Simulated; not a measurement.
# WTeSe (TeWSe-type): one cell under locks on the spin (series 3), part 3 of 4

Aim: hold or release the moments of WTeSe (TeWSe-type) in several ways at one fixed cell, and compare the energies. Cell and atoms stay fixed.

DFT PBEsol+U (U_eff = 5 eV on W d), plane waves, PAW, no spin–orbit coupling unless a run says so. Earlier steps stand in the parts before.

### 4 Total moment locked at zero, no site moments, 0.00 μB per cell

input.yaml

```yaml
crystal:
  lattice:
    - [3.43710464, 0.0, 0.0]
    - [-1.71855232, 2.97661993, 0.0]
    - [0.0, 0.0, 24.47412973]
  atoms:
    - { symbol: Se, position: [0.6666666667, 0.3333333333, 0.083281] }
    - { symbol: Se, position: [0.6666666667, 0.3333333333, 0.217649] }
    - { symbol: Te, position: [0.3333333333, 0.6666666667, 0.527705] }
    - { symbol: Te, position: [0.3333333333, 0.6666666667, 0.375117] }
    - { symbol: W, position: [0.3333333333, 0.6666666667, 0.150433] }
    - { symbol: W, position: [0.6666666667, 0.3333333333, 0.451419] }
basis:
  ecutwfc: 420
  ecutrho_ratio: 4
kpoints:
  mp_grid: { grid: [6, 6, 1] }
hamiltonian:
  xc: pbesol
  hubbard:
    sites: [{ site: 4, l: d, u_eff: 5.0 }, { site: 5, l: d, u_eff: 5.0 }]
scf:
  occupations: { method: gaussian, width: 0.05 }
  lower_state_search: "off"
  max_iter: 150
output:
  forces: true
  stress: true
  eigenvalues: true
  populations: true
  hubbard: { sites: [{ site: 4, l: d }, { site: 5, l: d }] }
magnetization:
  spin_polarized: true
  initial_magnetization: 0.0
  spin_locking: { lock_magnetization: hard }
```

The lock stays on to the end, so the result is a constrained state.

On the command line:

```
$ dft run input.yaml --threads 4 --pin off --max-ram 6144MiB --backend cpu --events-out ev --progress --plain --runs-dir out
```

Log, cut to the lines that bear on the results:

```text
Warning: output.stress: scf.convergence.dr2_threshold = 1e-7 eV (the SCF's general default) is looser than the 6e-10 eV advised for a printed stress (1e-10 eV for each atom of the cell: 6). What an SCF threshold leaves in a stress goes as its square root, and in the free energy as the [...]
Warning: RAYON_NUM_THREADS=4 ignored (pool sized by the plan → 4); use --threads N
[...]
  W4 d_5D: site group C3v (3m)
  W4 d_5D up     Tr n = 2.4763  λ = 0.445 0.445 0.489 0.489 0.610  [2× xz 0.50 E(1.00) | 2× x2-y2 0.50 E(1.00) | z2 1.00 A1(1.00)]
  W4 d_5D dn     Tr n = 2.4763  λ = 0.445 0.445 0.489 0.489 0.610  [2× xz 0.50 E(1.00) | 2× x2-y2 0.50 E(1.00) | z2 1.00 A1(1.00)]
  W5 d_5D: site group C3v (3m)
  W5 d_5D up     Tr n = 2.6353  λ = 0.506 0.506 0.537 0.537 0.550  [2× xz 0.50 E(1.00) | 2× x2-y2 0.50 E(1.00) | z2 1.00 A1(1.00)]
  W5 d_5D dn     Tr n = 2.6353  λ = 0.506 0.506 0.537 0.537 0.550  [2× xz 0.50 E(1.00) | 2× x2-y2 0.50 E(1.00) | z2 1.00 A1(1.00)]
  Tr n, λ and their labels are of the run-group-symmetrised matrices; stabiliser: 12 of 12 elements of G0×{1,Θ} (closed), max defect 2.8e-15 at τ = 9.2e-4
```

Wall time 4 s (4 threads of Arm Neoverse V2, shared host); peak memory 0.79 GiB.

It ends with a gap on the mesh of 0.16 eV, pressure -2.5 GPa, no moment over 0.05 μB in any sphere, largest force component 0.52 eV/Å, 6 symmetry operations imposed.

The shells' filling, with natural orbitals sorted by occupation:

```csv
shell,channel,electrons,over 0.8,0.2 to 0.8,under 0.2
W 5d (atom 5),up,2.48,0,5,0
W 5d (atom 5),down,2.48,0,5,0
W 5d (atom 6),up,2.64,0,5,0
W 5d (atom 6),down,2.64,0,5,0
```

(Part 3 of 4 ends here.)
